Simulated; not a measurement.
Here is a calculation.

The input input.yaml:

```yaml
crystal:
  lattice:
    - [3.749573, 0.0, 0.0]
    - [0.0, 3.749573, 0.0]
    - [0.0, 0.0, 3.022894]
  atoms:
    - { symbol: Ca, position: [0.0, 0.0, 0.5] }
    - { symbol: F, position: [0.5, 0.0, 0.0] }
    - { symbol: F, position: [0.0, 0.5, 0.0] }
kpoints:
  mp_grid: { grid: [7, 7, 9] }
scf:
  occupations: { method: fermi_dirac, width: 0.05 }
hamiltonian:
  xc: pbe
  pseudopotentials: { kind: all_electron, lapw: { basis_error: 0.001 } }
output:
  forces: true
  stress: true
  eigenvalues: true
  populations: true
```

Potentials or basis: all-electron LAPW, scalar-relativistic.

Command:

```bash
$ dft run input.yaml --threads 2 --pin off --max-ram 6144MiB --backend cpu --events-out ev --progress --plain --runs-dir out
```

Q: Predict the pressure.

A: -0.2 GPa.

Q: Predict the Loewdin charges.

A: Ca +1.74; F -0.76 e.

Q: What does it give for the band gap on the k mesh?

A: 5.21 eV, indirect (least direct gap 5.75 eV).

Stress tensor (GPa, compression positive):
```
-0.17  0.00  0.00
 0.00 -0.17  0.00
 0.00  0.00 -0.30
```

Caveat: an odd mesh through Γ misses points on the zone boundary, where band edges often lie.

Time and hardware: the PBE single point behind this (3 atoms in its input) needed 7.1 s (wall time) on 2 threads of Arm Neoverse V1, with a peak memory of 0.33 GiB. The host was shared, so the time is rough. The program was a development build.
